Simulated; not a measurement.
Input and command of a calculation (plane waves; scalar-relativistic PAW potentials unless the input names others):

```yaml
crystal:
  lattice:
    - [5.3428840164, 0.0, 0.0]
    - [-2.6714420082, 4.6270732877, 0.0]
    - [0.0, 0.0, 5.1969394449]
  atoms:
    - { symbol: Rb, position: [0.3333333333, 0.6666666667, 0.2749835641] }
    - { symbol: Rb, position: [0.6666666667, 0.3333333333, 0.7250164359] }
    - { symbol: Pt, position: [0.0, 0.0, 0.0] }
    - { symbol: C, position: [0.0, 0.0, 0.3774372753] }
    - { symbol: C, position: [0.0, 0.0, 0.6225627247] }
basis:
  ecutwfc: 420
kpoints:
  mp_grid: { grid: [6, 6, 6] }
hamiltonian:
  xc: pbesol
scf:
  occupations: { method: fermi_dirac, width: 1.0 }
  max_iter: 50
output:
  forces: true
  eigenvalues: true
  stress: true
```

```bash
dft run input.yaml --threads 1 --pin off --max-ram 2560MiB --backend cpu --events-out ev --progress --plain --runs-dir out
```

Abridged log:
```
band count auto-derived: 46 (N_el = 44.0; filled up to band 22; 27 by the electrons, moments and atoms)
Pseudopotentials: kind: paw
Pseudopotential: Rb, paw, valence charge 9, recommended cutoff 420 eV (normal)
Pseudopotential: Pt, paw, valence charge 18, recommended cutoff 420 eV (normal)
Pseudopotential: C, paw, valence charge 4, recommended cutoff 420 eV (normal)
Functional definition: PBEsol
Crystal: 5 atoms, lattice volume = 128.478 Å³
Basis set: ecut = 420 eV, 2519 PW (Γ), exchange–correlation on 72×72×72 points (8 copies of the dense FFT grid, shifted against one another)
Bands: 46, of which v1, the nominal top of the filled ones, is band 22 counted from 1 (21 counted from 0)
Symmetry: 12 space group operations
Space group: P-3m1 (ITA 164), of the structure as read, at distance tolerance 5.0e-5 Å
k-points: 34 of 216
Initial density: superposition of atomic densities (neutral atoms: chi_scale 0, normalization atom), corrected by the library's trained network
Initial wavefunctions: pseudopotential atomic-orbital guess
Functional: x = pbesol(κ = 0.804, μ = 0.12345679), c = pbesol(β = 0.046)
SCF iter   1: F=—  HF=-19313.604014 eV  |F-HF|=—  |Δ(HF+E_count)|=         —  Δρ=2.28e-2  dr2=1.71e0  ethr=1.77e-3  ⟨swp⟩=8.4  Hψ=7923  notcnv=0
SCF iter   2: F=—  HF=-19313.305172 eV  |F-HF|=—  |Δ(HF+E_count)|=   2.99e-1  Δρ=1.03e-2  dr2=1.24e-1  ethr=1.77e-3  ⟨swp⟩=2.0  Hψ=2084  notcnv=0
SCF iter   3: F=—  HF=-19313.288858 eV  |F-HF|=—  |Δ(HF+E_count)|=   1.63e-2  Δρ=4.83e-3  dr2=3.91e-2  ethr=2.82e-4  ⟨swp⟩=2.0  Hψ=2313  notcnv=0
SCF iter   4: F=—  HF=-19313.282472 eV  |F-HF|=—  |Δ(HF+E_count)|=   6.39e-3  Δρ=1.59e-3  dr2=5.42e-3  ethr=8.88e-5  ⟨swp⟩=1.2  Hψ=1572  notcnv=0
SCF iter   5: F=—  HF=-19313.281691 eV  |F-HF|=—  |Δ(HF+E_count)|=   7.80e-4  Δρ=2.89e-4  dr2=2.28e-4  ethr=1.23e-5  ⟨swp⟩=2.0  Hψ=1701  notcnv=0
SCF iter   6: F=—  HF=-19313.281673 eV  |F-HF|=—  |Δ(HF+E_count)|=   1.81e-5  Δρ=4.95e-5  dr2=6.23e-6  ethr=5.19e-7  ⟨swp⟩=2.3  Hψ=2048  notcnv=0
SCF iter   7: F=—  HF=-19313.281648 eV  |F-HF|=—  |Δ(HF+E_count)|=   2.45e-5  Δρ=9.50e-6  dr2=9.92e-8  ethr=2.27e-10  ⟨swp⟩=7.8  Hψ=8371  notcnv=0
SCF iter   8: F=-19313.281649 eV  HF=-19313.281649 eV  |F-HF|=6.62e-10  |Δ(HF+E_count)|=   8.48e-8  Δρ=1.92e-6  dr2=3.50e-9  ethr=2.25e-10  ⟨swp⟩=2.7  Hψ=5387  notcnv=0
SCF 1 converged in 8 iterations: F = -19313.281649 eV  dr2 = 3.50e-9
SCF converged after 8 iterations
Free energy (F): -19313.281649 eV
Harris-Foulkes:  -19313.281649 eV  (|F-HF|=6.62e-10)
Internal energy: -19307.683998 eV  (E = F + TS)
E sigma→0 (E₀):  -19310.482823 eV
Entropy (-TS):   -5.597650 eV (-1119.530 meV/atom)
Fermi energy:    6.670706 eV
--- Forces (eV/Å), atoms counted from 1 ---
  atom   1  Rb     0.00000000     0.00000000     0.12291024
  atom   2  Rb     0.00000000     0.00000000    -0.12291024
  atom   3  Pt     0.00000000     0.00000000     0.00000000
  atom   4  C      0.00000000     0.00000000    -0.93361391
  atom   5  C      0.00000000     0.00000000     0.93361391
--- Stress (GPa, compression-positive) ---
        2.233964       0.000000       0.000000
        0.000000       2.233964       0.000000
        0.000000       0.000000       1.954872
  P = ⅓ Tr σ = 2.1409 GPa (21.409 kbar)
```

Q: What should be changed?

A: The fault is a smearing of electronvolts (scf.occupations: {"method": "gaussian", "width": 0.02} → {"method": "fermi_dirac", "width": 1.0}, the first being the value of the sound run). Setting it back cures it. The run converged all the same, with an energy at zero smearing 150 meV/atom above the reference's, pressure 2.14 GPa, largest force 0.934 eV/Å, gap on the mesh 1.53 eV, so convergence alone doesn't show that an input is right. A reference run on usual settings, whose relaxation ended at this geometry, converged, and the end of its own relaxation has pressure -0.03 GPa, largest force 0.002 eV/Å, gap on the mesh 1.06 eV.

The run took 11 s on 1 thread of Arm Neoverse V2, on a shared host, peak memory 0.44 GiB.